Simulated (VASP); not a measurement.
# BeS (Imm2) in VASP: notebook

Runs on BeS. Level: PBE. Tasks: single point.

Everything below comes from runs of VASP 6.6.1. Logs are shortened: lines on timing, memory, paths and dates and some standing lists are left out, and cuts for length are marked.

### Step 1. The structure

It takes space group Imm2 (No. 44, orthorhombic). Conventional cell: a = 3.429 Å, b = 3.429 Å, c = 4.850 Å, α = 90.00°, β = 90.00°, γ = 90.00°. S (site symmetry mm2) is surrounded by 4 Be at 2.09 to 2.11 Å. Around Be (site symmetry mm2) lie 4 S at 2.09 to 2.11 Å.

### Step 2. Single point, PBE

The input, INCAR:

```
PREC = Accurate
ENCUT = 520
EDIFF = 1E-6
ISMEAR = -1
SIGMA = 0.1
LREAL = False
LASPH = True
NELM = 100
ALGO = Normal
ISIF = 2
LWAVE = False
LCHARG = True
GGA = PE
LELF = True
LVHAR = True
NBANDS = 11
```

The input, KPOINTS:

```
Automatic mesh
0
Gamma
  12 12 12
```

The input, POSCAR:

```
BeS
1.0
    0.0000000000      2.4250000000      2.4250000000
    2.4250000000      0.0000000000      2.4250000000
    2.4250000000      2.4250000000      0.0000000000
S Be
1 1
Direct
    0.7500000000      0.7500000000      0.7500000000
    0.0020618557      0.0020618557     -0.0020618557
```

Potentials or basis: VASP PAW PBE potentials, release 64 (S, Be).

Started as:

```bash
cat potpaw_PBE.64/S/POTCAR potpaw_PBE.64/Be/POTCAR > POTCAR
mpirun -np 1 vasp_std > vasp.out
```

OUTCAR:

```text
PREC = Accurate
   ENCUT = 520
   EDIFF = 1E-6
   ISMEAR = -1
   LREAL = False
   LASPH = True
   NELM = 100
   ISIF = 2
   GGA = PE

 ion  position               nearest neighbor table
   1  0.750  0.750  0.750-   2 2.09   2 2.09   2 2.11   2 2.11
   2  0.002  0.002  0.998-   1 2.09   1 2.09   1 2.11   1 2.11

  LATTYP: Found a face centered cubic cell.
 ALAT       =     4.8500000000

  Lattice vectors:

 A1 = (   0.0000000000,   2.4250000000,   2.4250000000)
 A2 = (   2.4250000000,   0.0000000000,   2.4250000000)
 A3 = (   2.4250000000,   2.4250000000,   0.0000000000)

Analysis of symmetry for initial positions (statically):
=====================================================================
 Subroutine PRICEL returns:
 Original cell was already a primitive cell.

 Routine SETGRP: Setting up the symmetry group for a
 face centered cubic supercell.

 Subroutine GETGRP returns: Found  4 space group operations
 (whereof  4 operations were pure point group operations)
 out of a pool of 48 trial point group operations.

The static configuration has the point symmetry C_2v.

Analysis of symmetry for dynamics (positions and initial velocities):
=====================================================================
 Subroutine PRICEL returns:
 Original cell was already a primitive cell.

 Routine SETGRP: Setting up the symmetry group for a
 face centered cubic supercell.

 Subroutine GETGRP returns: Found  4 space group operations
 (whereof  4 operations were pure point group operations)
 out of a pool of 48 trial point group operations.

The dynamic configuration has the point symmetry C_2v.

 Subroutine INISYM returns: Found  4 space group operations
 (whereof  4 operations are pure point group operations),
 and found     1 'primitive' translations

----------------------------------------------------------------------------------------

                                     Primitive cell

  volume of cell :      28.5210

  direct lattice vectors                    reciprocal lattice vectors
     0.000000000  2.425000000  2.425000000    -0.206185567  0.206185567  0.206185567
     2.425000000  0.000000000  2.425000000     0.206185567 -0.206185567  0.206185567
     2.425000000  2.425000000  0.000000000     0.206185567  0.206185567 -0.206185567

  length of vectors
     3.429467889  3.429467889  3.429467889     0.357123878  0.357123878  0.357123878

  position of ions in fractional coordinates (direct lattice)
     0.750000000  0.750000000  0.750000000
     0.002061856  0.002061856  0.997938144

  ion indices of the primitive-cell ions
   primitive index   ion index
                 1           1
                 2           2

----------------------------------------------------------------------------------------

 KPOINTS: Automatic mesh

Automatic generation of k-mesh.
 Grid dimensions read from file:
 generate k-points for:   12   12   12

 Generating k-lattice:

  Cartesian coordinates                     Fractional coordinates (reciprocal lattice)
    -0.017182131  0.017182131  0.017182131     0.083333333  0.000000000  0.000000000
     0.017182131 -0.017182131  0.017182131     0.000000000  0.083333333  0.000000000
     0.017182131  0.017182131 -0.017182131     0.000000000  0.000000000  0.083333333

  Length of vectors
     0.029760323  0.029760323  0.029760323

  Shift w.r.t. Gamma in fractional coordinates (k-lattice)
     0.000000000  0.000000000  0.000000000

 Subroutine IBZKPT returns following result:
 ===========================================

 Found    280 irreducible k-points:

 Following reciprocal coordinates:
            Coordinates               Weight
  0.000000  0.000000  0.000000      1.000000
  0.083333  0.000000  0.000000      4.000000
  0.000000  0.000000  0.083333      4.000000
  0.166667  0.000000  0.000000      4.000000
  0.000000  0.000000  0.166667      4.000000
  0.250000  0.000000  0.000000      4.000000
[... 16 lines left out ...]
  0.083333  0.083333 -0.166667      4.000000
  0.333333  0.083333  0.000000      4.000000
 [... further k-points ...]
   k-points           NKPTS =    280   k-points in BZ     NKDIM =    280   number of bands    NBANDS=     11
   number of dos      NEDOS =    301   number of ions     NIONS =      2
   total plane-waves  NPLWV =  21952
   dimension x,y,z NGX =    28 NGY =   28 NGZ =   28
   dimension x,y,z NGXF=    56 NGYF=   56 NGZF=   56
   ions per type =               1   1
   NGX,Y,Z   is equivalent  to a cutoff of  13.57, 13.57, 13.57 a.u.
   NGXF,Y,Z  is equivalent  to a cutoff of  27.15, 27.15, 27.15 a.u.
 SYSTEM =  unknown system
   PREC   = accura    normal or accurate (medium, high low for compatibility)
   ISTART =      0    job   : 0-new  1-cont  2-samecut
   ICHARG =      2    charge: 1-file 2-atom 10-const
   ISPIN  =      1    spin polarized calculation?
   LNONCOLLINEAR =      F non collinear calculations
   LSORBIT =      F    spin-orbit coupling
   LASPH  =      T    aspherical Exc in radial PAW
   ENCUT  =  520.0 eV  38.22 Ry    6.18 a.u.   6.38  6.38  6.38*2*pi/ulx,y,z
   NELM   =    100;   NELMIN=  2; NELMDL= -5     # of ELM steps
   EDIFF  = 0.1E-05   stopping-criterion for ELM
   LREAL  =      F    real-space projection
   EDIFFG = 0.1E-04   stopping-criterion for IOM
   NSW    =      0    number of steps for IOM
   IBRION =     -1    ionic relax: 0-MD 1-quasi-New 2-CG
   NFREE  =      0    steps in history (QN), initial steepest desc. (CG)
   ISIF   =      2    stress and relaxation
   ISYM   =      2    0-nonsym 1-usesym 2-fastsym
   POTIM  = 0.5000    time-step for ionic-motion
   TEBEG  =    0.0;   TEEND  =   0.0 temperature during run
   PSTRESS=    0.0 pullay stress
   NELECT =       8.0000    total number of electrons
   NUPDOWN=      -1.0000    fix difference up-down
   EMIN   =  10.00;   EMAX   =-10.00  energy-range for DOS
   EFERMI =   0.00;   METHOD = LEGACY
   ISMEAR =    -1;   SIGMA  =   0.10  broadening in eV -4-tet -1-fermi 0-gaus
   EFERMI_NEDOS =   21; number of points for ismear=-14 and -15
   IALGO  =     38    algorithm
   IMIX   =      4    mixing-type and parameters
     AMIX     =   0.40;   BMIX     =  1.00
     AMIX_MAG =   1.60;   BMIX_MAG =  1.00
  volume/ion in A,a.u.               =      14.26        96.23
  Fermi-wavevector in a.u.,A,eV,Ry     =   1.071642  2.025110 15.625158  1.148417
  Thomas-Fermi vector in A             =   2.207388
   LORBIT       =      0    0 simple, 1 ext, 2 COOP (PROOUT), +10 PAW based schemes
   GGA     = PE    functional components
   LHFCALC =     F    Hartree Fock is set to
   AEXX    =    0.0000 exact exchange contribution
   IVDW    =     0    specifies the selected vdW correction
   LEPSILON=     F    determine dielectric tensor
   LRPA    =     F    only Hartree local field effects (RPA)
 non-spin polarized calculation
  energy-cutoff  :      520.00
  volume of cell :       28.52
 maximum number of plane-waves:       781
 NGX is ok and might be reduce to    28
   NGX = 13   NGY = 13   NGZ = 13

 number of electron       7.9999999 magnetization

 Free energy of the ion-electron system (eV)
  ---------------------------------------------------
  ext. energy  EPLUGINS =         0.00000000
  ---------------------------------------------------
  free energy    TOTEN  =       -10.01076811 eV

  energy without entropy =      -10.01076810  energy(sigma->0) =      -10.01076810

 E-fermi :   5.7996     XC(G=0):  -9.7308

 val. band max:        4.2082463480   @ k =   0.0000   0.0000   0.0000
 cond. band min:       7.2853489367   @ k =   0.0000   0.5000   0.5000
 fundamental gap:      3.0771025887
 Fermi energy:         5.7996143978

 k-point     1 :       0.0000    0.0000    0.0000
  band No.  band energies     occupation
      1      -9.5181      2.00000
      2       4.1405      2.00000
      3       4.1750      2.00000
      4       4.2082      2.00000
      5       9.8307      0.00000
      6       9.8438      0.00000
      7       9.8595      0.00000
      8      10.0612      0.00000
      9      16.9885      0.00000
     10      16.9888      0.00000
     11      19.0463      0.00000

 k-point     2 :       0.0833    0.0000    0.0000
  band No.  band energies     occupation
      1      -9.4385      2.00000
      2       3.5588      2.00000
      3       4.0688      2.00000
      4       4.1132      2.00000
      5       9.7969      0.00000
      6      10.0020      0.00000
      7      10.0248      0.00000
      8      10.7203      0.00000
      9      16.5973      0.00000
     10      16.5981      0.00000
     11      18.9936      0.00000

 k-point     3 :       0.0000    0.0000    0.0833
  band No.  band energies     occupation
      1      -9.4384      2.00000
      2       3.5968      2.00000
      3       4.0469      2.00000
      4       4.0930      2.00000
      5       9.7993      0.00000
      6      10.0076      0.00000
      7      10.0308      0.00000
      8      10.7042      0.00000
      9      16.6043      0.00000
     10      16.6047      0.00000
     11      18.9926      0.00000

 k-point     4 :       0.1667    0.0000    0.0000
  band No.  band energies     occupation
      1      -9.2075      2.00000
      2       2.2709      2.00000
      3       3.8348      2.00000
      4       3.8800      2.00000
      5       9.7644      0.00000
      6      10.3951      0.00000
      7      10.4301      0.00000
      8      12.0502      0.00000
      9      16.0576      0.00000
     10      16.0645      0.00000
     11      18.7410      0.00000
[... 239 lines left out ...]
 k-point    22 :       0.0833    0.0000    0.2500
  band No.  band energies     occupation
      1      -8.9164      2.00000
      2       1.3435      2.00000
      3       3.3031      2.00000
      4       3.5356      2.00000
      5       9.7633      0.00000
      6      10.6425      0.00000
      7      11.2066      0.00000
      8      12.6456      0.00000
      9      15.3253      0.00000
     10      16.9488      0.00000
     11      19.0764      0.00000

 k-point    23 :       0.0833    0.0833   -0.1667
  band No.  band energies     occupation
      1      -8.9164      2.00000
      2       1.3398      2.00000
      3       3.2735      2.00000
      4       3.5717      2.00000
      5       9.7745      0.00000
      6      10.5961      0.00000
      7      11.2371      0.00000
      8      12.6641      0.00000
      9      15.3208      0.00000
     10      16.9321      0.00000
     11      19.0720      0.00000

 k-point    24 :       0.3333    0.0833    0.0000
  band No.  band energies     occupation
      1      -8.5145      2.00000
      2       0.0329      2.00000
      3       3.1123      2.00000
      4       3.2474      2.00000
      5       9.8527      0.00000
      6      10.7757      0.00000
      7      11.3444      0.00000
      8      13.4662      0.00000
      9      16.2778      0.00000
     10      17.4902      0.00000
     11      18.8048      0.00000

 [... further k-points ...]
[... 5 lines left out ...]
  --------------------------------------------------------------------------------------
  -------------------------------------------------------------------------------------
  Total        0.2780472      0.2780472      0.2773015     -0.0449281      0.0000000      0.0000000
  in kB       15.6193814     15.6193814     15.5774916     -2.5238487      0.0000000      0.0000000
  external PRESSURE =      15.6054181 kB  Pullay stress =       0.0000000 kB

 VOLUME and BASIS-vectors are now :
 -----------------------------------------------------------------------------
  energy-cutoff  :      520.00
  volume of cell :       28.52
      direct lattice vectors                 reciprocal lattice vectors
     0.000000000  2.425000000  2.425000000    -0.206185567  0.206185567  0.206185567
     2.425000000  0.000000000  2.425000000     0.206185567 -0.206185567  0.206185567
     2.425000000  2.425000000  0.000000000     0.206185567  0.206185567 -0.206185567

 POSITION                                       TOTAL-FORCE (eV/Angst)
 -----------------------------------------------------------------------------------
      3.63750      3.63750      3.63750        -0.000000     -0.000000      0.084137
      2.42500      2.42500      0.01000         0.000000      0.000000     -0.084137
 -----------------------------------------------------------------------------------
    total drift:                                0.000000      0.000000      0.000003

  FREE ENERGIE OF THE ION-ELECTRON SYSTEM (eV)
  ---------------------------------------------------
  free  energy   TOTEN  =       -10.0107681054 eV

  energy  without entropy=      -10.0107680986  energy(sigma->0) =      -10.01076810
```

Wall time 1.9 min (1 thread of AMD EPYC 7R43 (Zen 3), shared host); peak memory 0.18 GiB.

Results:

```
Free energy            : -10.0108 eV
Pressure               : 1.6 GPa
Largest force          : 0.084 eV/Å
Band gap on the k mesh : 3.08 eV, indirect (least direct gap 5.62 eV)
```

Forces in eV/Å, atoms in the order of the input:
```
S    0.000  0.000  0.084
Be   0.000  0.000 -0.084
```

A k mesh can miss the band edges.

### Step 3. Single point, PBE

The input, INCAR:

```
SYSTEM = BeS
ALGO = Normal ; EDIFF = 1E-6
ENCUT = 520 ; GGA = PE
ISIF = 2 ; ISMEAR = -1
LASPH = .True. ; LCHARG = .False.
LREAL = .False. ; LWAVE = .False.
NBANDS = 11 ; NELM = 100
PREC = Accurate ; SIGMA = 0.1
```

The input, KPOINTS:

```
k-points
0
Gamma
  12 12 12
  0 0 0
```

POSCAR, as its differences from that of step 2:

```diff
@@ -9,2 +9,2 @@
     0.7500000000      0.7500000000      0.7500000000
-    0.0020618557      0.0020618557     -0.0020618557
+   -0.0020618557     -0.0020618557      0.0020618557
```

Potentials or basis: VASP PAW PBE potentials, release 64 (S, Be).

Started as:

```bash
cat potpaw_PBE.64/S/POTCAR potpaw_PBE.64/Be/POTCAR > POTCAR
mpirun -np 1 vasp_std > vasp.out
```

It took 1.8 min on 1 thread of AMD EPYC 7R43 (Zen 3), shared host; peak memory 0.18 GiB.

It converged, with:

| Item | Value |
| --- | --- |
| Free energy | -10.0108 eV |
| Pressure | 1.6 GPa |
| Largest force | 0.084 eV/Å |
| Band gap on the k mesh | 3.08 eV, indirect (least direct gap 5.62 eV) |

Forces in eV/Å, atoms in the order of the input:
```
S    0.000  0.000 -0.084
Be   0.000  0.000  0.084
```

Stress tensor (GPa, compression positive):
```
1.56 0.25 0.00
0.25 1.56 0.00
0.00 0.00 1.56
```

Levels at points of the mesh, in eV from the valence-band top:
```tsv
k point	band 2	band 3	band 4	band 5	band 6	band 7
(0.00, 0.00, 0.00)	-0.07	-0.03	0.00	5.62	5.64	5.65
(0.50, 0.00, 0.00)	-5.81	-1.10	-1.05	5.44	6.48	6.55
(0.00, 0.00, 0.50)	-5.83	-1.09	-1.04	5.45	6.50	6.58
(0.50, 0.50, 0.00)	-5.05	-2.69	-2.66	3.08	4.88	12.74
(0.00, 0.50, 0.50)	-5.05	-2.67	-2.67	3.08	4.88	12.75
```
